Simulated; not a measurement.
# 5 guesses for Sc2Al and where they end

Computed with DFT PBE, scalar-relativistic, plane waves, PAW. Settings: cutoff 420 eV, Γ-centred meshes spaced at most about 0.3 Å⁻¹, and about 0.25 Å⁻¹ or finer for metals (2π included), Gaussian smearing. Collinear spin in cells that started with moments and kept them past the coarse steps, no spin elsewhere.

Each guess was relaxed in cell and atoms at zero pressure, within the symmetry of its start. These are static total energies at zero pressure. Coordination counts all near atoms (those within 1.25 times the shortest distance at each site; a slash parts the counts of unlike sites).

```
guess                 made from  start group  V start (Å³/atom)         end group  V end (Å³/atom)  coordination at the end  gap on mesh (eV)  largest moment (μB)  E over the lowest end (meV/atom)
    1               random cell       P4/mmm               20.3            P4/mmm             29.1             Sc 4/6, Al 2                 0                  0.3                              1296
    2  a Materials Project cell     P6_3/mmc               21.3  P6_3/mmc (Ni2In)             21.3          Sc 11/14, Al 11                 0                    -                                 0
    3               random cell       P6/mmm               19.4            P6/mmm             36.5             Sc 2/8, Al 2                 0                    -                              1185
    4               random cell        P-6m2               20.2                 ?                ?                        ?                 ?                    ?                                 ?
    5               random cell         Cmmm               21.5            P4/mmm             22.4              Sc 9, Al 12                 0                    -                               241
```

Guess 4 as it starts:

```cif
data_structure
_symmetry_space_group_name_H-M 'P-6m2'
_symmetry_Int_Tables_number 187
_cell_length_a 4.5400
_cell_length_b 4.5400
_cell_length_c 6.7781
_cell_angle_alpha 90.000
_cell_angle_beta 90.000
_cell_angle_gamma 120.000
_cell_volume 120.99
loop_
_atom_site_label
_atom_site_type_symbol
_atom_site_symmetry_multiplicity
_atom_site_Wyckoff_symbol
_atom_site_fract_x
_atom_site_fract_y
_atom_site_fract_z
_atom_site_occupancy
Sc1 Sc 2 g 0.00000 0.00000 0.70017 1
Sc2 Sc 2 i 0.66667 0.33333 0.71132 1
Al1 Al 1 a 0.00000 0.00000 0.00000 1
Al2 Al 1 d 0.33333 0.66667 0.50000 1
```

Task: Fill in the missing row: what does this guess relax into, and where does it rank?

Result: It ends in space group P-6m2 (No. 187), with a = 3.220 Å, c = 14.865 Å, 22.2 Å³/atom and no gap, with moments up to 0.3 μB. It lies 242 meV/atom over the lowest end, within the noise of guess 5 and below guess 3. Counting all near atoms, this end has Sc 12, Al 12 and the lowest (guess 2) has Sc 11/14, Al 11.

```yaml
crystal:
  lattice:
    - [3.21959, 0.00000, 0.00000]
    - [-1.60980, 2.78825, 0.00000]
    - [0.00000, 0.00000, 14.86506]
  atoms:
    - { symbol: Sc, position: [0.00000, 0.00000, 0.65967] }
    - { symbol: Sc, position: [0.00000, 0.00000, 0.34033] }
    - { symbol: Sc, position: [0.66667, 0.33333, 0.84146] }
    - { symbol: Sc, position: [0.66667, 0.33333, 0.15854] }
    - { symbol: Al, position: [0.00000, 0.00000, 0.00000] }
    - { symbol: Al, position: [0.33333, 0.66667, 0.50000] }
```

Formation energies are uncorrected and refer to the elements' standard structures at the same level.

Task: Is the lowest end bound against the elements?

Result: Yes: its formation energy is −0.35 eV/atom. Whether it is stable depends on the other phases of the system, which aren't compared here.

For metals, differences of a few meV/atom aren't resolved. Another magnetic order may lie lower. Cells relaxed within their symmetry can be saddle points. Some types were kept out of the candidates beforehand, so the set may lack a known form.

Run times: 5 of the runs behind this (PBE cell relaxation; inputs of 3 to 6 atoms) took 41 s to 3.5 min of wall time each (median 70 s), on one thread of Intel Xeon Platinum 8488C (Sapphire Rapids). Launch command: `dft run input.yaml --threads 1 --pin off --max-ram 2560MiB --backend cpu --events-out ev --progress --plain --runs-dir out`. The hosts were shared with other jobs. The program was a development build.
